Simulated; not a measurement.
**Varying the input for CaSn**

The reference input for the program (plane-wave DFT with PAW):

```yaml
crystal:
  lattice:
    - [2.4137587036, -5.7536516561, 0.0]
    - [2.4137587036, 5.7536516561, 0.0]
    - [0.0, 0.0, 4.38320957]
  atoms:
    - { symbol: Ca, position: [0.1333139, 0.8666861, 0.25] }
    - { symbol: Ca, position: [0.8666861, 0.1333139, 0.75] }
    - { symbol: Sn, position: [0.4156536, 0.5843464, 0.25] }
    - { symbol: Sn, position: [0.5843464, 0.4156536, 0.75] }
basis:
  ecutwfc: 420
kpoints:
  mp_grid: { grid: [4, 4, 4] }
hamiltonian:
  xc: pbe
scf:
  occupations: { method: gaussian, width: 0.1 }
output:
  forces: true
  stress: true
  eigenvalues: true
```

Command:

```bash
dft run input.yaml --threads 1 --pin off --max-ram 1331MiB --backend cpu --events-out ev --progress --plain --runs-dir out
```

The run converges in 7 SCF iterations on 21 irreducible k-points: pressure 0.53 GPa, largest force 0.116 eV/Å, no gap.

These settings were drawn at random to show what each does; none of the numbers is a converged property of the crystal. Each trial's input is given as a difference from the reference's; energies are extrapolated to zero smearing where there is one, and pressure is positive in compression. Charged cells sit in a uniform background, and their pressures hang on that convention.

Trial 1:

```diff
 kpoints:
-  mp_grid: { grid: [4, 4, 4] }
+  mp_grid: { kspacing: 0.93 }
 output:
-  forces: true
+  forces: false
```

What happens?

The run converges in 6 SCF iterations on 6 irreducible k-points: energy 104 meV per atom above the reference, pressure 0.59 GPa, no gap.

Trial 2:

```diff
 basis:
-  ecutwfc: 420
+  ecutwfc: 280
 kpoints:
-  mp_grid: { grid: [4, 4, 4] }
+  mp_grid: { grid: [1, 1, 1], shift: [0, 0, 0.5] }
 hamiltonian:
-  xc: pbe
+  xc: lda
 scf:
+  n_extra_bands: 1
+  mixing: { algorithm: anderson, beta: 0.043, ndim: 4 }
+  initial_density: { chi_scale: 0, normalization: atom }
+  max_iter: 59
```

What happens?

The run converges in 29 SCF iterations on 1 irreducible k-point: pressure -4.97 GPa, largest force 1.159 eV/Å, gap on the sampled k-points 0.51 eV (the reference is a metal, so it comes from the sampling or the changed settings). It warns that the cutoff lies under the recommended one, 420 eV for these potentials.

Trial 3:

```diff
 basis:
-  ecutwfc: 420
+  xc_grid: 3
 kpoints:
-  mp_grid: { grid: [4, 4, 4] }
+  mp_grid: { grid: [4, 2, 2] }
 hamiltonian:
+  pseudopotentials: { kind: nc }
 scf:
+  self_checks: high
```

What happens?

The run converges in 8 SCF iterations on 12 irreducible k-points: at 980 eV, the cutoff that these potentials take when none is typed, pressure 0.67 GPa, largest force 0.099 eV/Å, no gap. It warns that the mesh lowers the symmetry.

Trial 4 (volume scaled):

```diff
 crystal:
   lattice:
-    - [2.4137587036, -5.7536516561, 0.0]
-    - [2.4137587036, 5.7536516561, 0.0]
-    - [0.0, 0.0, 4.38320957]
+    - [2.6742796664, -6.3746527806, 0.0]
+    - [2.6742796664, 6.3746527806, 0.0]
+    - [0.0, 0.0, 4.8562966171]
 basis:
-  ecutwfc: 420
+  ecutwfc: "25 Ry"
 kpoints:
-  mp_grid: { grid: [4, 4, 4] }
+  mp_grid: { grid: [1, 1, 1], shift: [0.5, 0.5, 0.5] }
```

What does the program give?

The run converges in 8 SCF iterations on 1 irreducible k-point: energy 13.0 meV per atom below the reference, pressure -7.59 GPa, largest force 0.724 eV/Å, gap on the sampled k-points 1.51 eV (the reference is a metal, so it comes from the sampling or the changed settings). It warns that the cutoff lies under the recommended one, 420 eV for these potentials.

Trial 5 (volume scaled):

```diff
 crystal:
   lattice:
-    - [2.4137587036, -5.7536516561, 0.0]
-    - [2.4137587036, 5.7536516561, 0.0]
-    - [0.0, 0.0, 4.38320957]
+    - [2.6207796589, -6.247125366, 0.0]
+    - [2.6207796589, 6.247125366, 0.0]
+    - [0.0, 0.0, 4.7591445096]
+total_charge: 0.25
 basis:
-  ecutwfc: 420
+  ecutwfc: "9 Ha"
 hamiltonian:
-  xc: pbe
+  xc: pw92
 scf:
+  max_iter: 80
+  convergence: { dr2_threshold: "1e-11 eV" }
+accuracy: low
```

How does this run end?

The run converges in 10 SCF iterations on 21 irreducible k-points: pressure -6.41 GPa (with the neutralising background of the charged cell) (unreliable at so low a cutoff), largest force 0.576 eV/Å (unreliable too), no gap. It warns that the cutoff lies under the recommended one, 420 eV for these potentials.

Trial 6:

```diff
+total_charge: -1
 kpoints:
-  mp_grid: { grid: [4, 4, 4] }
+  mp_grid: { grid: [3, 1, 3] }
```

How does this run end?

The run converges in 8 SCF iterations on 4 irreducible k-points: pressure -4.78 GPa (with the neutralising background of the charged cell), largest force 0.671 eV/Å, no gap. It warns that the mesh lowers the symmetry.

Wall times with 4 atoms in the input: PBE single point (5 runs), 0.95 to 19 s each; LDA single point (2 runs), 0.87 to 4.2 s each. They ran on one thread (processor not recorded). Each time covers all that its run computed. The program was a development build.
